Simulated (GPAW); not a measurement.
# Cu3Pd (Pm-3m) in GPAW: reference runs

How does Cu3Pd come out in PBE? The cell is run as given and disturbed.

All numbers are computed with GPAW 26.7.0; they aren't measurements. Logs are shortened: lines on timing, memory, paths and dates and some standing lists are left out, and cuts for length are marked. The log counts tension as positive stress, the text compression.

## 1. The structure

The structure is cubic, space group Pm-3m (No. 221). The conventional cell has a = 3.690 Å, b = 3.690 Å, c = 3.690 Å, α = 90.00°, β = 90.00°, γ = 90.00°. Pd (site symmetry m-3m) has 12 Cu at 2.61 Å as nearest neighbours. Around Cu (site symmetry 4/mmm) lie 4 Pd at 2.61 Å and 8 Cu at 2.61 Å.

## 2. Single point, PBE

Contents of run.py:

```python
from ase import Atoms
from ase.dft.bandgap import bandgap
from ase.io import write
from ase.units import Bohr, GPa
from gpaw import GPAW, PW
from gpaw.elf import elf_from_dft_calculation

atoms = Atoms(['Pd', 'Cu', 'Cu', 'Cu'],
              cell=[[3.69, 0.0, 0.0],
                    [0.0, 3.69, 0.0],
                    [0.0, 0.0, 3.69]],
              scaled_positions=[[0.0, 0.0, 0.0],
                                [0.5, 0.5, 0.0],
                                [0.5, 0.0, 0.5],
                                [0.0, 0.5, 0.5]],
              pbc=True)

calc = GPAW(mode=PW(600),
            xc='PBE',
            kpts={'size': (7, 7, 7), 'gamma': True},
            occupations={'name': 'fermi-dirac', 'width': 0.05},
            nbands=45,
            convergence={'density': 1e-05, 'energy': 1e-05},
            maxiter=150,
            txt='gpaw.txt')
atoms.calc = calc
energy = atoms.get_potential_energy()
forces = atoms.get_forces()
stress = atoms.get_stress()
calc.write('gs.gpw')
write('result.traj', atoms)
print(f'Energy: {energy:.6f} eV')
print('Forces (eV/A):')
print(forces.round(4))
print('Stress (GPa):', (stress / GPa).round(3))
print('Fermi level:', round(calc.get_fermi_level(), 4), 'eV')
print(f'Gap: {bandgap(calc)[0]:.4f} eV, direct: {bandgap(calc, direct=True)[0]:.4f} eV')

# fields on the real-space grid
write('density.cube', atoms, data=calc.get_pseudo_density() * Bohr**3)
write('potential.cube', atoms, data=calc.get_electrostatic_potential())
write('elf.cube', atoms, data=elf_from_dft_calculation(calc).data)
```

Potentials or basis: GPAW PAW data sets (gpaw-data 1.2.1), pw.

Started as:

```
$ OMP_NUM_THREADS=1 python run.py
```

gpaw.txt:

```text
__  _  _
 | _ |_)|_||  |
 |__||  | ||/\| - 26.7.0

Input parameters:
  mode=PW(ecut=600.0),
  convergence={'density': 1e-05, 'energy': 1e-05},
  kpts=MonkhorstPack(size=(7, 7, 7), gamma=True),
  maxiter=150,
  nbands=45,
  occupations=Occupations(name='fermi-dirac', width=0.05),
  xc=XC(name='PBE')

Diagonalizing LCAO Hamiltonian
Converting LCAO to pw mode
   .--------.
  /|        |
 * |        |
 | |        |
 |Cu        |
 | .-Cu-----.
 |/   Cu   /
 Pd-------*

Atoms  # Å, Bohr magnetons
|   | symbol |        x |        y |        z |    initial magnetic moments |
|---|--------|----------|----------|----------|-----------------------------|
| 0 |     Pd | 0.000000 | 0.000000 | 0.000000 | ( 0.0000,  0.0000,  0.0000) |
| 1 |     Cu | 1.845000 | 1.845000 | 0.000000 | ( 0.0000,  0.0000,  0.0000) |
| 2 |     Cu | 1.845000 | 0.000000 | 1.845000 | ( 0.0000,  0.0000,  0.0000) |
| 3 |     Cu | 0.000000 | 1.845000 | 1.845000 | ( 0.0000,  0.0000,  0.0000) |

Unit cell  # Å
| periodic |        x |        y |        z |  lengths |    angles |
|----------|----------|----------|----------|----------|-----------|
|      yes | 3.690000 | 0.000000 | 0.000000 | 3.690000 | 90.000000 |
|      yes | 0.000000 | 3.690000 | 0.000000 | 3.690000 | 90.000000 |
|      yes | 0.000000 | 0.000000 | 3.690000 | 3.690000 | 90.000000 |

Number of symmetries: 48
Symmetry operations  # r_c * U_cc + t_c -> r_c
|    | kind |            matrix            |
|----|------|------------------------------|
|  0 |  E   |  1, 0, 0,  0, 1, 0,  0, 0, 1 |
|  1 |  σ   |  1, 0, 0,  0, 1, 0,  0, 0,-1 |
|  2 |  σ   |  1, 0, 0,  0, 0, 1,  0, 1, 0 |
|  3 |  C4  |  1, 0, 0,  0, 0, 1,  0,-1, 0 |
|  4 |  C4  |  1, 0, 0,  0, 0,-1,  0, 1, 0 |
|  5 |  σ   |  1, 0, 0,  0, 0,-1,  0,-1, 0 |
|  6 |  σ   |  1, 0, 0,  0,-1, 0,  0, 0, 1 |
|  7 |  C2  |  1, 0, 0,  0,-1, 0,  0, 0,-1 |
|  8 |  σ   |  0, 1, 0,  1, 0, 0,  0, 0, 1 |
|  9 |  C2  |  0, 1, 0,  1, 0, 0,  0, 0,-1 |
| 10 |  C3  |  0, 1, 0,  0, 0, 1,  1, 0, 0 |
| 11 |  S6  |  0, 1, 0,  0, 0, 1, -1, 0, 0 |
| 12 |  S6  |  0, 1, 0,  0, 0,-1,  1, 0, 0 |
| 13 |  C3  |  0, 1, 0,  0, 0,-1, -1, 0, 0 |
| 14 |  C4  |  0, 1, 0, -1, 0, 0,  0, 0, 1 |
| 15 |  S4  |  0, 1, 0, -1, 0, 0,  0, 0,-1 |
| 16 |  C3  |  0, 0, 1,  1, 0, 0,  0, 1, 0 |
| 17 |  S6  |  0, 0, 1,  1, 0, 0,  0,-1, 0 |
| 18 |  σ   |  0, 0, 1,  0, 1, 0,  1, 0, 0 |
| 19 |  C4  |  0, 0, 1,  0, 1, 0, -1, 0, 0 |
| 20 |  C2  |  0, 0, 1,  0,-1, 0,  1, 0, 0 |
| 21 |  S4  |  0, 0, 1,  0,-1, 0, -1, 0, 0 |
| 22 |  S6  |  0, 0, 1, -1, 0, 0,  0, 1, 0 |
| 23 |  C3  |  0, 0, 1, -1, 0, 0,  0,-1, 0 |
| 24 |  S6  |  0, 0,-1,  1, 0, 0,  0, 1, 0 |
| 25 |  C3  |  0, 0,-1,  1, 0, 0,  0,-1, 0 |
| 26 |  C4  |  0, 0,-1,  0, 1, 0,  1, 0, 0 |
| 27 |  σ   |  0, 0,-1,  0, 1, 0, -1, 0, 0 |
| 28 |  S4  |  0, 0,-1,  0,-1, 0,  1, 0, 0 |
| 29 |  C2  |  0, 0,-1,  0,-1, 0, -1, 0, 0 |
| 30 |  C3  |  0, 0,-1, -1, 0, 0,  0, 1, 0 |
| 31 |  S6  |  0, 0,-1, -1, 0, 0,  0,-1, 0 |
| 32 |  C4  |  0,-1, 0,  1, 0, 0,  0, 0, 1 |
| 33 |  S4  |  0,-1, 0,  1, 0, 0,  0, 0,-1 |
| 34 |  S6  |  0,-1, 0,  0, 0, 1,  1, 0, 0 |
| 35 |  C3  |  0,-1, 0,  0, 0, 1, -1, 0, 0 |
| 36 |  C3  |  0,-1, 0,  0, 0,-1,  1, 0, 0 |
| 37 |  S6  |  0,-1, 0,  0, 0,-1, -1, 0, 0 |
| 38 |  σ   |  0,-1, 0, -1, 0, 0,  0, 0, 1 |
| 39 |  C2  |  0,-1, 0, -1, 0, 0,  0, 0,-1 |
| 40 |  σ   | -1, 0, 0,  0, 1, 0,  0, 0, 1 |
| 41 |  C2  | -1, 0, 0,  0, 1, 0,  0, 0,-1 |
| 42 |  C2  | -1, 0, 0,  0, 0, 1,  0, 1, 0 |
| 43 |  S4  | -1, 0, 0,  0, 0, 1,  0,-1, 0 |
[... 74 lines left out ...]

    Using partial waves for Pd as LCAO basis

  Cu:
    name:    Copper
    Z:       29.0
    valence: 11
    core:    18
    charge:  0.0  # [|e|]
    compensation charges:
      type: gauss
      rc: 0.33  # [Å]
      lmax: 2
    cutoffs:
      filter: 2.06  # [Å]
      core: 2.43  # [Å]
    projectors
    | kind |    occ | energy [eV] | rcut [Å] |
    |------|--------|-------------|----------|
    |   4s |  1.000 |      -4.609 |    1.164 |
    |   4p |  0.000 |      -0.698 |    1.164 |
    |   3d | 10.000 |      -5.039 |    1.058 |
    |    s |        |      22.603 |    1.164 |
    |    p |        |      26.513 |    1.164 |
    |    d |        |      22.172 |    1.058 |

    Using partial waves for Cu as LCAO basis

Reference energy: -272291.846241  # eV

eigensolver:
  PPCG
  Converge bands: occupied
  niter=2

density mixing:
  MSR1-Mixer
  Pratt-step length: 0.05
  Maximum mixing coefficient: 0.75
  Old densities: 10
  SVD Regularization: 0.005
  Good broyden scale: 1.0
  Trust region scale: 1.0
  Backstep threshold: 4.0
  History deletion threshold: 6.0
  Fourier metric: weight=20.0, sigma=0.015

occupation numbers:
  Fermi-Dirac:
    width: 0.0500  # eV

poisson solver:
  ecut: 4800.0  # eV

xc functional:
  name: PBE with 2 nearest neighbor stencil

convergence criteria:
- Maximum integral of absolute [dens]ity change: 1e-05 electrons / valence electron
- Maximum [total energy] change in last 3 cyles: 1e-05 eV / valence electron
- Maximum integral of absolute [eigenst]ate change: 4e-08 eV^2 / valence electron
maximum number of iterations: 150

SCF iterations
|iter     | |      energy | eigst |  dens |
|---------|-|-------------|-------|-------|
|iter:   1| |  -18.968840 | +0.32 |       |
|iter:   2| |  -17.909905 | -1.80 | -0.95 |
|iter:   3| |  -18.269987 | -0.98 | -1.00 |
|iter:   4| |  -15.535903 | -1.72 | -1.18 |
|iter:   5| |  -15.311169 | -2.43 | -1.67 |
|iter:   6| |  -15.286594 | -3.74 | -2.04 |
|iter:   7| |  -15.279171 | -3.90 | -2.36 |
|iter:   8| |  -15.279071 | -5.38 | -3.05 |
|iter:   9| |  -15.279088c| -6.02 | -3.71 |
|iter:  10| |  -15.279085c| -7.51c| -4.21 |
|iter:  11| |  -15.279088c| -7.85c| -4.49 |
|iter:  12| |  -15.279088c| -8.60c| -5.92c|

Converged in 12 steps
Energy contributions relative to reference atoms: (reference = -272291.846241)

Energy contributions:
  Kinetic:         -31.910368
  Coulomb:          20.281078
  Zero:             -0.004784
  External:          0.000000
  Xc:               -3.638897
  Entropy:          -0.012235
  Spinorbit:         0.000000
  ----------------------------
  Free energy:     -15.285206
  Extrapolated:    -15.279088

dipole moment: (-18.970235, -18.970235, -18.970235)  # |e|*Ang

Fermi level: 8.344
Eigenvalues  # (at kpt = [0.000, 0.000, 0.000])
| band index |      eig [eV] | occ [0-2] |
|------------|---------------|-----------|
|          0 |       -41.616 |     2.000 |
|        ... |               |           |
|         16 |         7.122 |     2.000 |
|         17 |         7.122 |     2.000 |
|         18 |         7.122 |     2.000 |
|         19 |         7.482 |     2.000 |
|         20 |         7.482 |     2.000 |
|         21 |         7.921 |     2.000 |
[... 8 lines left out ...]
|         30 |        20.507 |     0.000 |
|         31 |        20.507 |     0.000 |
|        ... |               |           |
|         44 |        33.493 |     0.000 |

No gap
No difference between direct/indirect transitions

Forces  # eV/Ang
|        x |        y |       z |
|----------|----------|---------|
| -0.00000 | -0.00000 | 0.00000 |  # Pd   0
| -0.00000 |  0.00000 | 0.00000 |  # Cu   1
| -0.00000 |  0.00000 | 0.00000 |  # Cu   2
|  0.00000 | -0.00000 | 0.00000 |  # Cu   3

Stress tensor  # eV/Ang^3
|         x |         y |         z |
|-----------|-----------|-----------|
| -0.031231 |  0.000000 |  0.000000 |
|  0.000000 | -0.031231 |  0.000000 |
|  0.000000 |  0.000000 | -0.031231 |

# Writing to gs.gpw (mode='')
```

stdout:

```text
Energy: -15.279088 eV
Forces (eV/A):
[[-0. -0.  0.]
 [-0.  0.  0.]
 [-0.  0.  0.]
 [ 0. -0.  0.]]
Stress (GPa): [-5.004 -5.004 -5.004  0.     0.     0.   ]
Fermi level: 8.3441 eV
Gap: 0.0000 eV, direct: 0.0000 eV
```

Run time: 35 s. Hardware: 1 thread of Arm Neoverse V2, shared host; peak memory 0.18 GiB.

Results:

| Property | Result |
| --- | --- |
| Free energy | -15.2852 eV |
| Pressure | 5.0 GPa |
| Band gap on the k mesh | none (metal or under the smearing width) |

Caveat: with these Cu and Au data sets, volumes or pressures lay over 1.5 % or 2 GPa off other programs in two to four cells of ten.

## 3. Single point, PBE (atoms moved at random, drawn with an rms of 0.05 Å)

Contents of run.py:

```python
from ase import Atoms
from ase.dft.bandgap import bandgap
from ase.io import write
from ase.units import GPa
from gpaw import GPAW, PW

atoms = Atoms(['Pd', 'Cu', 'Cu', 'Cu'],
              cell=[[3.69, 0.0, 0.0],
                    [0.0, 3.69, 0.0],
                    [0.0, 0.0, 3.69]],
              scaled_positions=[[-0.003985, 0.008055, 0.001563],
                                [0.500649, 0.503914, 0.00011],
                                [0.488241, -0.003155, 0.494791],
                                [-0.00599, 0.480199, 0.496754]],
              pbc=True)

calc = GPAW(mode=PW(600),
            xc='PBE',
            kpts={'size': (7, 7, 7), 'gamma': True},
            occupations={'name': 'fermi-dirac', 'width': 0.05},
            nbands=45,
            convergence={'density': 1e-05, 'energy': 1e-05},
            maxiter=150,
            txt='gpaw.txt')
atoms.calc = calc
energy = atoms.get_potential_energy()
forces = atoms.get_forces()
stress = atoms.get_stress()
calc.write('gs.gpw')
write('result.traj', atoms)
print(f'Energy: {energy:.6f} eV')
print('Forces (eV/A):')
print(forces.round(4))
print('Stress (GPa):', (stress / GPa).round(3))
print('Fermi level:', round(calc.get_fermi_level(), 4), 'eV')
print(f'Gap: {bandgap(calc)[0]:.4f} eV, direct: {bandgap(calc, direct=True)[0]:.4f} eV')
```

Potentials or basis: GPAW PAW data sets (gpaw-data 1.2.1), pw.

Started as:

```
$ OMP_NUM_THREADS=1 python run.py
```

gpaw.txt:

```text
__  _  _
 | _ |_)|_||  |
 |__||  | ||/\| - 26.7.0

Input parameters:
  mode=PW(ecut=600.0),
  convergence={'density': 1e-05, 'energy': 1e-05},
  kpts=MonkhorstPack(size=(7, 7, 7), gamma=True),
  maxiter=150,
  nbands=45,
  occupations=Occupations(name='fermi-dirac', width=0.05),
  xc=XC(name='PBE')

Diagonalizing LCAO Hamiltonian
Converting LCAO to pw mode
   .--------.
  /|        |
 * |        |
 | |   Cu   |
 | |       Cu
 | .--------.
 |/    Cu  /
 *--------Pd

Atoms  # Å, Bohr magnetons
|   | symbol |         x |         y |        z |    initial magnetic moments |
|---|--------|-----------|-----------|----------|-----------------------------|
| 0 |     Pd | -0.014705 |  0.029723 | 0.005767 | ( 0.0000,  0.0000,  0.0000) |
| 1 |     Cu |  1.847395 |  1.859443 | 0.000406 | ( 0.0000,  0.0000,  0.0000) |
| 2 |     Cu |  1.801609 | -0.011642 | 1.825779 | ( 0.0000,  0.0000,  0.0000) |
| 3 |     Cu | -0.022103 |  1.771934 | 1.833022 | ( 0.0000,  0.0000,  0.0000) |

Unit cell  # Å
| periodic |        x |        y |        z |  lengths |    angles |
|----------|----------|----------|----------|----------|-----------|
|      yes | 3.690000 | 0.000000 | 0.000000 | 3.690000 | 90.000000 |
|      yes | 0.000000 | 3.690000 | 0.000000 | 3.690000 | 90.000000 |
|      yes | 0.000000 | 0.000000 | 3.690000 | 3.690000 | 90.000000 |

Number of symmetries: 1
Symmetry operations  # r_c * U_cc + t_c -> r_c
|   | kind |            matrix            |
|---|------|------------------------------|
| 0 |  E   |  1, 0, 0,  0, 1, 0,  0, 0, 1 |

BZ-sampling:
  Number of BZ points: 343
[... 132 lines left out ...]
|---------|-|-------------|-------|-------|
|iter:   1| |  -18.916845 | +0.32 |       |
|iter:   2| |  -17.865078 | -1.80 | -0.95 |
|iter:   3| |  -18.263560 | -0.98 | -1.00 |
|iter:   4| |  -15.492109 | -1.71 | -1.18 |
|iter:   5| |  -15.269690 | -2.43 | -1.67 |
|iter:   6| |  -15.245122 | -3.68 | -2.04 |
|iter:   7| |  -15.238835 | -3.88 | -2.36 |
|iter:   8| |  -15.237547 | -4.75 | -2.75 |
|iter:   9| |  -15.237505 | -5.76 | -3.24 |
|iter:  10| |  -15.237524c| -5.85 | -3.60 |
|iter:  11| |  -15.237522c| -7.32 | -4.03 |
|iter:  12| |  -15.237520c| -7.75c| -4.30 |
|iter:  13| |  -15.237522c| -7.79c| -4.47 |
|iter:  14| |  -15.237522c| -8.67c| -5.45c|

Converged in 14 steps
Energy contributions relative to reference atoms: (reference = -272291.846241)

Energy contributions:
  Kinetic:         -31.307130
  Coulomb:          19.789242
  Zero:             -0.005306
  External:          0.000000
  Xc:               -3.708075
  Entropy:          -0.012505
  Spinorbit:         0.000000
  ----------------------------
  Free energy:     -15.243775
  Extrapolated:    -15.237522

dipole moment: (18.584074, -2.714381, -18.904743)  # |e|*Ang

Fermi level: 8.347
Eigenvalues  # (at kpt = [0.000, 0.000, 0.000])
| band index |      eig [eV] | occ [0-2] |
|------------|---------------|-----------|
|          0 |       -41.624 |     2.000 |
|        ... |               |           |
|         16 |         7.114 |     2.000 |
|         17 |         7.120 |     2.000 |
|         18 |         7.123 |     2.000 |
|         19 |         7.465 |     2.000 |
|         20 |         7.484 |     2.000 |
|         21 |         7.910 |     2.000 |
[... 8 lines left out ...]
|         30 |        20.525 |     0.000 |
|         31 |        20.532 |     0.000 |
|        ... |               |           |
|         44 |        33.516 |     0.000 |

No gap
No difference between direct/indirect transitions

Forces  # eV/Ang
|        x |        y |        z |
|----------|----------|----------|
| -0.06052 | -0.62929 | -0.23589 |  # Pd   0
| -0.14605 |  0.03356 | -0.08685 |  # Cu   1
|  0.20231 | -0.10638 |  0.18562 |  # Cu   2
|  0.00424 |  0.70217 |  0.13703 |  # Cu   3

Stress tensor  # eV/Ang^3
|         x |         y |         z |
|-----------|-----------|-----------|
| -0.032789 |  0.000893 | -0.000520 |
|  0.000893 | -0.033937 | -0.001262 |
| -0.000520 | -0.001262 | -0.036051 |

# Writing to gs.gpw (mode='')
```

Wall time 5.3 min (1 thread of Arm Neoverse V2, shared host); peak memory 0.42 GiB.

Results:

```yaml
Free_energy: -15.2438 eV
Pressure: 5.5 GPa
Largest_force: 0.715 eV/Å
Band_gap_on_the_k_mesh: none (metal or under the smearing width)
```

Forces in eV/Å, atoms in the order of the input:
```
Pd  -0.061 -0.629 -0.236
Cu  -0.146  0.034 -0.087
Cu   0.202 -0.106  0.186
Cu   0.004  0.702  0.137
```

Levels at points of the mesh, in eV from the Fermi level:
| k point | band 23 | band 24 | band 25 | band 26 | band 27 | band 28 |
| --- | --- | --- | --- | --- | --- | --- |
| (0.00, 0.00, 0.00) | -0.43 | -0.43 | 2.08 | 2.08 | 2.11 | 8.26 |

Caveat: with these Cu and Au data sets, volumes or pressures lay over 1.5 % or 2 GPa off other programs in two to four cells of ten.
